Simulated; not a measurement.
# TlCl: Wannier functions and tight-binding models, part 2 of 2

Where do the localised orbitals of TlCl sit, how far are they spread, and how do the settings change that? Plan: PBE, anion s p, 4×4×4; PBE, anion s p, 6×6×6; PBE, anion p, 4×4×4; r2SCAN, anion s p, 4×4×4; r2SCAN, anion p, 4×4×4; r2SCAN, cation s and anion p, disentangled, 4×4×4; HSE06, anion s p, 4×4×4; HSE06, anion p, 4×4×4 (level, trial orbitals, Wannier mesh).

Plane waves, PAW; no spin-orbit coupling unless a run is so named. Earlier steps stand in the parts before.

### Step 6. r2SCAN, anion p, 4×4×4

The COD entry's cell or inner coordinates are ideal or old and differ from later refinements, so a difference from it is no clean test against experiment.

Contents of input.yaml:

```yaml
crystal:
  lattice:
    - [3.7936346945, 0.0, 0.0]
    - [0.0, 3.7936346945, 0.0]
    - [0.0, 0.0, 3.7936346945]
  atoms:
    - { symbol: Tl, position: [0.0, 0.0, 0.0] }
    - { symbol: Cl, position: [0.5, 0.5, 0.5] }
kpoints:
  mp_grid: { grid: [6, 6, 6] }
  band_path:
    path:
      - [[0.0, 0.0, 0.0], [-8.791316449344e-51, 0.5, 5.076740644419e-35], [0.5, 0.5, -8.461234407364e-36], [0.0, 0.0, 0.0], [0.5, 0.5, 0.5], [-8.791316449344e-51, 0.5, 5.076740644419e-35]]
      - [[0.5, 0.5, 0.5], [0.5, 0.5, -8.461234407364e-36]]
    npoints: 10
hamiltonian:
  xc: r2scan
scf:
  occupations: { method: fixed }
  n_extra_bands: 6
output:
  forces: false
  stress: false
  eigenvalues: true
  wannier:
    kmesh: [4, 4, 4]
    projections: [{ species: Cl, l: p, shell: 3 }]
    minimise: true
    write_hr: true
    conv_tol: 1.0e-08
    max_iter: 3000
```

Launch:

```bash
dft run input.yaml --threads 4 --pin off --max-ram 3686MiB --backend cpu --events-out ev --progress --plain --runs-dir out
```

Log, shortened:

```text
Warning: RAYON_NUM_THREADS=4 ignored (pool sized by the plan → 4); use --threads N
scf.n_extra_bands = 6 over 10 filled bands (N_el = 20.0): the run solves 16 bands
[...]
Pseudopotentials: kind: paw
Pseudopotential: Tl, paw, valence charge 13, recommended cutoff 500 eV (meta_gga), Tl.paw
Pseudopotential: Cl, paw, valence charge 7, recommended cutoff 500 eV (meta_gga), Cl.paw
Functional definition: r2SCAN
[...]
Crystal: 2 atoms, lattice volume = 54.597 Å³
Basis set: ecut = 500 eV, 1357 PW (Γ), exchange–correlation on 120×120×120 points (64 copies of the dense FFT grid, shifted against one another)
Bands: 16, of which v1, the nominal top of the filled ones, is band 10 counted from 1 (9 counted from 0)
Symmetry: 48 space group operations
Space group: Pm-3m (ITA 221), of the structure as read, at distance tolerance 3.8e-5 Å
k-points: 20 of 216
[...]
NSCF: frozen V_eff on 62 k-points
NSCF: frozen V_eff on 13 k-points
the Wannier pass solved 13 of the 64 points of its mesh, and has the states at the others by symmetry: states obtained by the crystal's operations at points that were solved too leave a residual of 3.67e-13 eV (read by the count's bands and the next), within 4.17e-6 eV
SCF converged after 6 iterations
Free energy (F): -12544.448754 eV
[...]
E sigma→0 (E₀):  -12544.448754 eV
Fermi energy:    5.378790 eV
[...]
--- Band table (eV; the first three rows and the last of 20) ---
  k-point 0: bands = ["-9.2530", "-5.0232", "-5.0232", "-4.7496", "-4.7496", "-4.7496", "0.7932", "3.5981", "3.5981", "3.5981", "13.5944", "13.5944", "13.8422", "13.8422", "13.8422", "19.0323"]
[...]
Wannier search: line search 1 of at most 3000: gauge-dependent spread (as the search counts it) 0.0253292 Å², largest recent change 3.5e-18 Å² and fall left 3.3e-23 Å² against conv_tol 1.0e-8 Å², 0 stops escaped
```

It took 1.6 s on 4 threads of Arm Neoverse V2, shared host; peak memory 0.39 GiB.

wannier.win names the bands that the functions span: combinations of 7-10 (counted from 1; 10 are filled). Combinations are drawn from entangled bands, so such a model needn't follow any one band.

The head of wannier.spreads.toml:

```toml
omega_i_ang2 = 5.180447730670512
omega_d_ang2 = 0.000000000000000000000000007624817637370771
omega_od_ang2 = 0.025329227066258113
omega_total_ang2 = 5.20577695773677
least_projectability = 0.9222933635219837
b_vectors_match_mmn = true
n_iter = 5
converged = true
rejected_fitted_steps = 0
```

The functions (centres in Å, on-site energies from the top of the filled bands):

```
n      x      y      z  spread (Å²)  on-site (eV)  nearest atoms  distance (Å)
1  1.897  1.897  1.897        1.735        -2.245            Cl2          0.00
2  1.897  1.897  1.897        1.735        -2.245            Cl2          0.00
3  1.897  1.897  1.897        1.735        -2.245            Cl2          0.00
```

Along the path each interpolated band stays within 2.12, 0.64, 0.72 eV of the nearest computed level, from the lowest band up.

Misses of an eV or more mean that the model does not follow those bands.

### Step 7. r2SCAN, cation s and anion p, disentangled, 4×4×4

Changes to input.yaml since step 6:

```diff
@@ -26,3 +26,3 @@
     kmesh: [4, 4, 4]
-    projections: [{ species: Cl, l: p, shell: 3 }]
+    projections: [{ species: Tl, l: s, shell: 6 }, { species: Cl, l: p, shell: 3 }]
     minimise: true
@@ -31 +31,2 @@
     max_iter: 3000
+    disentanglement: { window: [-4.62, 19.8], frozen_window: [2.88, 7.7] }
```

Launch:

```bash
dft run input.yaml --threads 4 --pin off --max-ram 3686MiB --backend cpu --events-out ev --progress --plain --runs-dir out
```

Log, shortened:

```text
Warning: RAYON_NUM_THREADS=4 ignored (pool sized by the plan → 4); use --threads N
scf.n_extra_bands = 6 over 10 filled bands (N_el = 20.0): the run solves 16 bands
[...]
Pseudopotentials: kind: paw
Pseudopotential: Tl, paw, valence charge 13, recommended cutoff 500 eV (meta_gga), Tl.paw
Pseudopotential: Cl, paw, valence charge 7, recommended cutoff 500 eV (meta_gga), Cl.paw
Functional definition: r2SCAN
[...]
Crystal: 2 atoms, lattice volume = 54.597 Å³
Basis set: ecut = 500 eV, 1357 PW (Γ), exchange–correlation on 120×120×120 points (64 copies of the dense FFT grid, shifted against one another)
Bands: 16, of which v1, the nominal top of the filled ones, is band 10 counted from 1 (9 counted from 0)
Symmetry: 48 space group operations
Space group: Pm-3m (ITA 221), of the structure as read, at distance tolerance 3.8e-5 Å
k-points: 20 of 216
[...]
SCF iter   1: F=—  HF=-12544.451737 eV  |F-HF|=—  |Δ(HF+E_count)|=         —  Δρ=6.99e-3  dr2=2.07e-2  dr2_τ=3.02e-3  ethr=1.77e-3  ⟨swp⟩=5.0  Hψ=1481  notcnv=0  defer=74
[...]
NSCF: frozen V_eff on 13 k-points
the Wannier pass solved 13 of the 64 points of its mesh, and has the states at the others by symmetry: states obtained by the crystal's operations at points that were solved too leave a residual of 3.69e-13 eV (read by the count's bands and the next), within 4.17e-6 eV
SCF converged after 6 iterations
Free energy (F): -12544.448754 eV
[...]
E sigma→0 (E₀):  -12544.448754 eV
Fermi energy:    5.378790 eV
[...]
--- Band table (eV; the first three rows and the last of 20) ---
  k-point 0: bands = ["-9.2530", "-5.0232", "-5.0232", "-4.7496", "-4.7496", "-4.7496", "0.7932", "3.5981", "3.5981", "3.5981", "13.5944", "13.5944", "13.8422", "13.8422", "13.8422", "19.0323"]
[...]
Wannier search: line search 1 of at most 3000: gauge-dependent spread (as the search counts it) 0.0646688 Å², largest recent change 5.8e-2 Å² and fall left 2.5e-5 Å² against conv_tol 1.0e-8 Å², 0 stops escaped
WARN: <dir> by an estimate from the overlaps, the levels of the selected subspace lie 0.023 eV from the frozen bands on average, midway between mesh points. Up to 0.02 eV counts as a good interpolation. More projections, another frozen window or a finer output.wannier.kmesh can bring them closer
```

Wall time 2.8 s (4 threads of Arm Neoverse V2, shared host); peak memory 0.39 GiB.

wannier.win, as written (k points left out):

```
! dft wannier90 interface
! projections by site (counted from 0) and shell: 0 6S, 1 3P
! states of the run's bands (counted from 1): 1-18
num_bands = 18
num_wann  = 4
num_iter  = 2000
conv_tol = 1e-8
conv_window = 5
dis_win_min = -4.62
dis_win_max = 19.8
dis_froz_min = 2.88
dis_froz_max = 7.7
dis_num_iter = 10000
guiding_centres = true
write_hr = true

begin unit_cell_cart
Ang
  3.7936346945  0.0  0.0
  0.0  3.7936346945  0.0
  0.0  0.0  3.7936346945
end unit_cell_cart

begin atoms_frac
Tl  0.0  0.0  0.0
Cl  0.5  0.5  0.5
end atoms_frac

mp_grid = 4 4 4
```

The windows are typed on the program's own energy scale, on which the last band filled by count tops at 5.38 eV.

The head of wannier.spreads.toml:

```toml
omega_i_ang2 = 6.600308529456257
omega_d_ang2 = 0.00000000000000000000000003236112367426238
omega_od_ang2 = 0.06464706942274026
omega_total_ang2 = 6.664955598878997
least_projectability = 0.7963841378761468
b_vectors_match_mmn = true
n_iter = 8
converged = true
rejected_fitted_steps = 0
dis_converged = true
dis_n_iter = 49
dis_n_moved = 0
dis_level_miss = 0.022585277527421996
```

The functions (centres in Å, on-site energies from the top of the filled bands):

```csv
n,x,y,z,spread (Å²),on-site (eV),nearest atoms,distance (Å)
1,0.000,0.000,0.000,1.871,-3.238,Tl1,0.00
2,1.897,1.897,1.897,1.598,-2.168,Cl2,0.00
3,1.897,1.897,1.897,1.598,-2.168,Cl2,0.00
4,1.897,1.897,1.897,1.598,-2.168,Cl2,0.00
```

The largest hoppings ⟨m, 0|H|n, R⟩, one of each Hermitian pair (signs follow the phases of the functions):

```
m  n      R  distance (Å)  t (eV)
1  3  0 0 0          3.29   0.351
3  1  1 1 1          3.29  -0.351
2  1  0 0 1          3.29  -0.351
2  1  1 1 0          3.29   0.351
4  1  1 0 0          3.29   0.351
4  1  0 1 1          3.29  -0.351
4  1  1 1 1          3.29  -0.351
1  4  0 0 0          3.29   0.351
3  1  0 1 0          3.29   0.351
3  1  1 0 1          3.29  -0.351
2  1  0 1 1          3.29  -0.351
2  1  1 0 0          3.29   0.351
4  1  0 1 0          3.29  -0.351
4  1  1 0 1          3.29   0.351
```

Interpolated bands at the corners of the path, eV from the top of the filled bands:

```csv
point,e1,e2,e3,e4
Γ,-4.52,-1.78,-1.78,-1.78
X,-5.72,-1.32,-1.32,0.00
M,-3.28,-3.20,-3.20,-1.28
Γ,-4.52,-1.78,-1.78,-1.78
R,-2.30,-2.30,-2.30,-2.08
X,-5.72,-1.32,-1.32,0.00
R,-2.30,-2.30,-2.30,-2.08
M,-3.28,-3.20,-3.20,-1.28
```

Along the path each interpolated band stays within 0.26, 0.11, 0.11, 0.08 eV of the nearest computed level, from the lowest band up; bands outside the frozen window needn't match, and between the mesh's points a coarse mesh lets the others stray too.

### Step 8. HSE06, anion s p, 4×4×4

Contents of input.yaml:

```yaml
crystal:
  lattice:
    - [3.7936346945, 0.0, 0.0]
    - [0.0, 3.7936346945, 0.0]
    - [0.0, 0.0, 3.7936346945]
  atoms:
    - { symbol: Tl, position: [0.0, 0.0, 0.0] }
    - { symbol: Cl, position: [0.5, 0.5, 0.5] }
kpoints:
  mp_grid: { grid: [4, 4, 4] }
  band_path:
    path:
      - [0.0, 0.0, 0.0]
      - [0.0, 0.5, 0.0]
      - [0.5, 0.5, 0.0]
      - [0.5, 0.5, 0.5]
      - [0.0, 0.0, 0.5]
    npoints: 1
hamiltonian:
  xc: hse06
scf:
  occupations: { method: fixed }
  n_extra_bands: 6
output:
  forces: false
  stress: false
  eigenvalues: true
  wannier:
    kmesh: [4, 4, 4]
    projections: [{ species: Cl, l: s, shell: 3 }, { species: Cl, l: p, shell: 3 }]
    minimise: true
    write_hr: true
    conv_tol: 1.0e-08
    max_iter: 3000
```

Launch:

```bash
dft run input.yaml --threads 4 --pin off --max-ram 3686MiB --backend cpu --events-out ev --progress --plain --runs-dir out
```

Log, shortened:

```text
Warning: RAYON_NUM_THREADS=4 ignored (pool sized by the plan → 4); use --threads N
scf.n_extra_bands = 6 over 10 filled bands (N_el = 20.0): the run solves 16 bands
[...]
Pseudopotentials: kind: paw
Pseudopotential: Tl, paw, valence charge 13, recommended cutoff 420 eV (normal), Tl.paw
Pseudopotential: Cl, paw, valence charge 7, recommended cutoff 420 eV (normal), Cl.paw
Functional definition: HSE06
[...]
davidson cushion auto → on  (no smearing: the cushion is to keep the highest requested band from converging to the state above it; pin scf.eigensolver.cushion to override)
Crystal: 2 atoms, lattice volume = 54.597 Å³
Basis set: ecut = 420 eV, 1045 PW (Γ)
Bands: 16, of which v1, the nominal top of the filled ones, is band 10 counted from 1 (9 counted from 0)
Symmetry: 48 space group operations
Space group: Pm-3m (ITA 221), of the structure as read, at distance tolerance 3.8e-5 Å
k-points: 10 of 64
[...]
hybrid SCF converged: 2 outer / 7 inner (+2 warm-up), last move |dexx| = 1.93e-7 eV, tail = 1.47e-7 eV
Stability not checked: this state was not tested for a lower state beside it, because the functional holds exact exchange (a hybrid, or Hartree-Fock), whose exchange loop this test does not read (fock_operator; see scf.lower_state_search)
Free energy (F): -12529.732303 eV
Frozen-core exchange: fock
[...]
E sigma→0 (E₀):  -12529.732303 eV
Fermi energy:    5.132043 eV
[...]
--- Band table (eV; the first three rows and the last of 10) ---
  k-point 0: bands = ["-10.4266", "-6.2196", "-6.2196", "-5.9609", "-5.9609", "-5.9609", "0.3185", "3.0562", "3.0562", "3.0562", "13.7616", "13.7616", "14.2179", "14.2179", "14.2179", "19.2587"]
[...]
Wannier search: line search 1 of at most 3000: gauge-dependent spread (as the search counts it) 1.4718384 Å², largest recent change 6.2e-3 Å² and fall left 9.8e-7 Å² against conv_tol 1.0e-8 Å², 0 stops escaped
WARN: <dir> 94 periodic images of 94 elements of H(R) lie 4.88e-4 to 1.95e-3 Å beyond their element's nearest image, near the 9.77e-4 Å window within which an element is shared among its images; whether they share it moves the interpolated H(k) by 1.2e-2 eV (Frobenius norm, root mean [...]
```

Wall time 19 s (4 threads of Arm Neoverse V2, shared host); peak memory 0.8 GiB.

wannier.win names the bands that the functions span: 1, combinations of 7-10 (counted from 1; 10 are filled). Combinations are drawn from entangled bands, so such a model needn't follow any one band.

The head of wannier.spreads.toml:

```toml
omega_i_ang2 = 4.507094612647492
omega_d_ang2 = 0.0004996689970302433
omega_od_ang2 = 0.7773667484762912
omega_total_ang2 = 5.284961030120813
least_projectability = 0.9434098141766478
b_vectors_match_mmn = true
n_iter = 58
converged = true
rejected_fitted_steps = 0
```

The functions (centres in Å, on-site energies from the top of the filled bands):

```csv
n,x,y,z,spread (Å²),on-site (eV),nearest atoms,distance (Å)
1,1.637,1.636,1.636,1.308,-5.964,Cl2,0.45
2,1.815,1.815,2.329,1.326,-5.733,Cl2,0.45
3,2.329,1.816,1.815,1.326,-5.733,Cl2,0.45
4,1.814,2.329,1.815,1.325,-5.734,Cl2,0.45
```

### Step 9. HSE06, anion p, 4×4×4

Changes to input.yaml since step 8:

```diff
@@ -29,3 +29,3 @@
     kmesh: [4, 4, 4]
-    projections: [{ species: Cl, l: s, shell: 3 }, { species: Cl, l: p, shell: 3 }]
+    projections: [{ species: Cl, l: p, shell: 3 }]
     minimise: true
```

Launch:

```bash
dft run input.yaml --threads 4 --pin off --max-ram 3686MiB --backend cpu --events-out ev --progress --plain --runs-dir out
```

Log, shortened:

```text
Warning: RAYON_NUM_THREADS=4 ignored (pool sized by the plan → 4); use --threads N
scf.n_extra_bands = 6 over 10 filled bands (N_el = 20.0): the run solves 16 bands
[...]
Pseudopotentials: kind: paw
Pseudopotential: Tl, paw, valence charge 13, recommended cutoff 420 eV (normal), Tl.paw
Pseudopotential: Cl, paw, valence charge 7, recommended cutoff 420 eV (normal), Cl.paw
Functional definition: HSE06
[...]
davidson cushion auto → on  (no smearing: the cushion is to keep the highest requested band from converging to the state above it; pin scf.eigensolver.cushion to override)
Crystal: 2 atoms, lattice volume = 54.597 Å³
Basis set: ecut = 420 eV, 1045 PW (Γ)
Bands: 16, of which v1, the nominal top of the filled ones, is band 10 counted from 1 (9 counted from 0)
Symmetry: 48 space group operations
Space group: Pm-3m (ITA 221), of the structure as read, at distance tolerance 3.8e-5 Å
k-points: 10 of 64
[...]
hybrid SCF converged: 2 outer / 7 inner (+2 warm-up), last move |dexx| = 1.93e-7 eV, tail = 1.47e-7 eV
Stability not checked: this state was not tested for a lower state beside it, because the functional holds exact exchange (a hybrid, or Hartree-Fock), whose exchange loop this test does not read (fock_operator; see scf.lower_state_search)
Free energy (F): -12529.732303 eV
Frozen-core exchange: fock
[...]
E sigma→0 (E₀):  -12529.732303 eV
Fermi energy:    5.132043 eV
[...]
--- Band table (eV; the first three rows and the last of 10) ---
  k-point 0: bands = ["-10.4266", "-6.2196", "-6.2196", "-5.9609", "-5.9609", "-5.9609", "0.3185", "3.0562", "3.0562", "3.0562", "13.7616", "13.7616", "14.2179", "14.2179", "14.2179", "19.2587"]
[...]
Wannier search: line search 1 of at most 3000: gauge-dependent spread (as the search counts it) 0.0205468 Å², largest recent change 1.4e-17 Å² and fall left 1.9e-22 Å² against conv_tol 1.0e-8 Å², 0 stops escaped
```

Wall time 19 s (4 threads of Arm Neoverse V2, shared host); peak memory 0.8 GiB.

wannier.win names the bands that the functions span: combinations of 7-10 (counted from 1; 10 are filled). Combinations are drawn from entangled bands, so such a model needn't follow any one band.

The head of wannier.spreads.toml:

```toml
omega_i_ang2 = 5.107704463108188
omega_d_ang2 = 0.00000000000000000000000011174977922701458
omega_od_ang2 = 0.020546846598773854
omega_total_ang2 = 5.128251309706962
least_projectability = 0.9410696772264645
b_vectors_match_mmn = true
n_iter = 5
converged = true
rejected_fitted_steps = 0
```

The functions (centres in Å, on-site energies from the top of the filled bands):

| n | x | y | z | spread (Å²) | on-site (eV) | nearest atoms | distance (Å) |
| --- | --- | --- | --- | --- | --- | --- | --- |
| 1 | 1.897 | 1.897 | 1.897 | 1.709 | -2.642 | Cl2 | 0.00 |
| 2 | 1.897 | 1.897 | 1.897 | 1.709 | -2.642 | Cl2 | 0.00 |
| 3 | 1.897 | 1.897 | 1.897 | 1.709 | -2.642 | Cl2 | 0.00 |

### Step 10. Comparison

```csv
run,functions,total spread (Å²),invariant part (Å²),mean spread (Å²),largest miss of a band (eV),time
"PBE, anion s p, 4×4×4",4,5.580,4.804,1.395,2.00,0.86 s
"PBE, anion s p, 6×6×6",4,6.170,5.388,1.543,2.06,1.1 s
"PBE, anion p, 4×4×4",3,5.417,5.384,1.806,2.01,0.79 s
"r2SCAN, anion s p, 4×4×4",4,5.357,4.580,1.339,2.11,1.7 s
"r2SCAN, anion p, 4×4×4",3,5.206,5.180,1.735,2.12,1.6 s
"r2SCAN, cation s and anion p, disentangled, 4×4×4",4,6.665,6.600,1.666,0.26,2.8 s
"HSE06, anion s p, 4×4×4",4,5.285,4.507,1.321,not checked,19 s
"HSE06, anion p, 4×4×4",3,5.128,5.108,1.709,not checked,19 s
```

### Step 11. Summary of results

What follows sums up all 2 parts.

| quantity | value |
| --- | --- |
| total spread, PBE, anion s p, 4×4×4 | 5.58 Å² over 4 functions |
| total spread, PBE, anion s p, 6×6×6 | 6.17 Å² over 4 functions |
| total spread, PBE, anion p, 4×4×4 | 5.42 Å² over 3 functions |
| total spread, r2SCAN, anion s p, 4×4×4 | 5.36 Å² over 4 functions |
| total spread, r2SCAN, anion p, 4×4×4 | 5.21 Å² over 3 functions |
| total spread, r2SCAN, cation s and anion p, disentangled, 4×4×4 | 6.66 Å² over 4 functions |
| total spread, HSE06, anion s p, 4×4×4 | 5.28 Å² over 4 functions |
| total spread, HSE06, anion p, 4×4×4 | 5.13 Å² over 3 functions |
| centres of the first set | 0.45 Å from the nearest atom |

With PBE, anion s p, 4×4×4 the 4 functions move off the atoms, with a mean spread of 1.39 Å²; 86 % of the total is gauge invariant. The total spread goes from 5.58 Å² on 4×4×4 to 6.17 Å² on 6×6×6: finite differences in k understate it on coarse meshes, while the largest miss of a band goes from 2.00 to 2.06 eV. On one set and mesh the functional gives 5.58 (PBE), 5.36 (r2SCAN), 5.28 (HSE06) Å². The disentangled models miss some band by up to 0.3 eV, which may lie outside their frozen windows.
